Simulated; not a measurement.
This input for CuO was spoiled on purpose:

```yaml
crystal:
  lattice:
    - [2.0812975449, -2.0821719071, 0.1623629266]
    - [2.0812975449, 2.0821719071, 0.1623629266]
    - [-0.4047888536, 0.0, 5.1359082587]
  atoms:
    - { symbol: Cu, position: [0.0, 0.5, 0.0], spin: 2.0 }
    - { symbol: Cu, position: [0.5, 0.0, 0.5], spin: 1.0 }
    - { symbol: O, position: [0.5001697937, 0.4998302063, 0.25] }
    - { symbol: O, position: [0.4998302063, 0.5001697937, 0.75] }
basis:
  ecutwfc: 420
  ecutrho_ratio: 4
kpoints:
  mp_grid: { grid: [12, 12, 8] }
hamiltonian:
  xc: pbe
scf:
  occupations: { method: gaussian, width: 0.05 }
  max_iter: 80
output:
  forces: true
  stress: true
```

Launched as:
```sh
dft run input.yaml --threads 4 --pin off --max-ram 7168MiB --backend cpu --events-out ev --progress --plain --runs-dir out
```

Task: What is wrong with it?

Result: A moment without spin polarisation. Against the sound input: magnetization: {"spin_polarized": true} → null; crystal.atoms[0].spin: 2.0 (the cap on iterations is only a precaution).

What the program printed:

```
Error: inconsistent input (magnetization.spin_polarized): false but per-atom `spin:`, `per_species`, `initial_magnetization`, `magnetic_field`, or `spin_locking` is set
```

The input was refused before any iteration. It ran for 0.02 s on 4 threads of AMD EPYC 9R45 96-Core Processor (Zen 5), with other jobs on the host, peak memory 0.038 GiB. The run before the change (PBE, 420 eV, 12×12×8 mesh) gave:

```tsv
run	P (GPa)	gap on the mesh (eV)	cell moment (μB)	largest force component (eV/Å)
sound	0.0	metal	0.08	0.001
```

The chain of runs began from a cell as deposited in COD, expanded in volume. The relaxation changed the space group from C2/c to P4_2/mmc (read at 0.02 Å), so the results may not describe the measured structure.

Of that run: Compounds of this kind are often insulators, so the metal found may come from the functional, which lacks a U or exact exchange, or from the structure.
